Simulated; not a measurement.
Calculated 11B NMR of the central transition for Li₁₀B₁₄Cl₂O₂₅

Cell: a computed structure from the Materials Project (it need not be an observed phase), its atoms then relaxed with PBE in this cell.

Space group F23 (No. 196); a = 12.2357 Å.

| site | Wyckoff | site symmetry | x | y | z |
| --- | --- | --- | --- | --- | --- |
| Li1 | 16e | .3. | 0.8658 | 0.1342 | 0.8658 |
| Li5 | 24g | 2.. | 0.4571 | 0.7500 | 0.2500 |
| B11 | 16e | .3. | 0.6010 | 0.6010 | 0.3990 |
| B15 | 16e | .3. | 0.0810 | 0.9190 | 0.0810 |
| B19 | 24f | 2.. | 0.7495 | 0.5000 | 0.5000 |
| Cl25 | 4d | 23. | 0.2500 | 0.7500 | 0.2500 |
| Cl26 | 4c | 23. | 0.7500 | 0.2500 | 0.7500 |
| O27 | 48h | 1 | 0.1799 | 0.5971 | 0.4808 |
| O39 | 48h | 1 | 0.5986 | 0.6828 | 0.4771 |
| O51 | 4a | 23. | 0.0000 | 0.0000 | 0.0000 |

One atom of each set is listed; the run and its k-mesh use a cell of 51 atoms with edges of 8.65, 8.65, 8.65 Å.

Level of theory: DFT, PBE, plane waves and PAW, scalar-relativistic, 420 eV cutoff, Γ-centred 3×3×3 k-points, Fermi–Dirac smearing 0.02 eV.

11B has I = 3/2 and Q = 40.59 mb (Pyykkö 2018); at 9.4 T its Larmor frequency is ν₀ = 128.4 MHz. Only the quadrupole interaction is simulated: positions count from each site's isotropic chemical shift, and J coupling is left out, as are shift anisotropy and dipolar coupling, which fast spinning averages.

The B sites: B11 (4 atoms; 3 O at 1.38 Å); B15 (4 atoms; 4 O at 1.44–1.72 Å); B19 (6 atoms; 4 O at 1.48–1.49 Å).

Fitted components of the simulated spectrum:

```json
{"component": "A", "|C_Q| (MHz)": "0.165", "η": "0.45"}
{"component": "B", "|C_Q| (MHz)": "1.43", "η": "0.00"}
{"component": "C", "|C_Q| (MHz)": "2.36", "η": "0.00"}
```

Question: Which site most likely gives which component?

Answer: By the calculation, A is B19, B is B15, C is B11. An axis of threefold or higher order runs through B15 and B11, so V_zz lies along it and η is zero. Like point charges on the first shell alone (each adding as 1/d³) would give the same order, so the shape of the shell goes a long way to explain it.

The relaxation (3 steps) took 87 s of wall time (87 s of CPU time) and 0.97 GiB at its peak, on 1 thread of Arm Neoverse V2 (aarch64; 8 cores open to the job, memory cap 3.0 GiB, no GPU), a shared host with a load of 0.3 a core.
